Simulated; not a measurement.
# Li (Lithium): a relaxation

The task is a relaxation on Li (Lithium).

Computed with an electronic-structure code (DFT, r2SCAN, all-electron LAPW, scalar-relativistic, unless a step's input says otherwise).

## Step 1: The structure to begin with

The structure is cubic, space group Im-3m (No. 229). Conventional cell: a = 3.600 Å, b = 3.600 Å, c = 3.600 Å, α = 90.00°, β = 90.00°, γ = 90.00°. Li (site symmetry m-3m) is surrounded by 8 Li at 3.12 Å.

Structure file:

```
Li
1.0
    -1.80025    1.80025    1.80025
     1.80025   -1.80025    1.80025
     1.80025    1.80025   -1.80025
Li
1
Direct
  0.00000 0.00000 0.00000
```

## Step 2: Input and run

File input.yaml:

```yaml
crystal:
  lattice:
    - [-1.8002455769, 1.8002455769, 1.8002455769]
    - [1.8002455769, -1.8002455769, 1.8002455769]
    - [1.8002455769, 1.8002455769, -1.8002455769]
  atoms:
    - { symbol: Li, position: [0.0, 0.0, 0.0] }
kpoints:
  mp_grid: { grid: [13, 13, 13] }
scf:
  occupations: { method: gaussian, width: 2.0 }
  max_iter: 100
hamiltonian:
  xc: r2scan
  pseudopotentials: { kind: all_electron, lapw: { basis_error: 0.001 } }
output:
  forces: true
  stress: true
relax:
  f_tol: 0.005
  max_steps: 80
  cell: {}
```

On the command line:

```bash
dft run input.yaml --threads 1 --pin off --max-ram 2048MiB --backend cpu --events-out ev --progress --plain --runs-dir out
```

**Question.** How will this run end, and is anything wrong with its input?

This run ends as converged. Convergence says nothing about whether the input makes sense.

Look at the input: scf.occupations.method is gaussian; scf.occupations.width is 2.0. Occupations are smeared over electronvolts, wider than many features of the bands.

The test: set scf.occupations.method to fermi_dirac and scf.occupations.width to 0.05.

Of two timed runs behind this, the shorter took 2.4 s of wall time and the longer 2.9 s, on one thread of Intel Xeon Platinum 8488C (Sapphire Rapids). The hosts were shared with other jobs. The program was a development build.
